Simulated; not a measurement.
Input and command of a plane-wave DFT calculation:

```yaml
crystal:
  lattice:
    - [4.3351223239, 0.0, 0.0]
    - [-2.1675611619, 3.754326061, 0.0]
    - [0.0, 0.0, 5.5528750111]
  atoms:
    - { symbol: Sn, position: [0.3333333333, 0.6666666667, 0.25] }
    - { symbol: Sn, position: [0.6666666667, 0.3333333333, 0.75] }
    - { symbol: Au, position: [0.0, 0.0, -0.0022510861] }
    - { symbol: Au, position: [0.0, 0.0, 0.4977489139] }
basis:
  ecutwfc: 420
kpoints:
  mp_grid: { grid: [12, 12, 10] }
hamiltonian:
  xc: pbesol
scf:
  occupations: { method: gaussian, width: 0.15 }
output:
  forces: true
  stress: true
  eigenvalues: true
```

```bash
dft run input.yaml --threads 1 --pin off --max-ram 2560MiB --backend cpu --events-out ev --progress --plain --runs-dir out
```

Processor: Arm Neoverse V2, 1 thread, on a host shared with other jobs.

Question: Estimate time, memory and problem size.

Answer: About 29 s on 1 thread of Arm Neoverse V2, with other jobs on the host, peak memory 0.53 GiB. It solves 40 bands at 114 k points (the mesh reduced by the symmetry that the task leaves, which can be less than the crystal's) with about 1765 plane waves, in 6 SCF iterations.
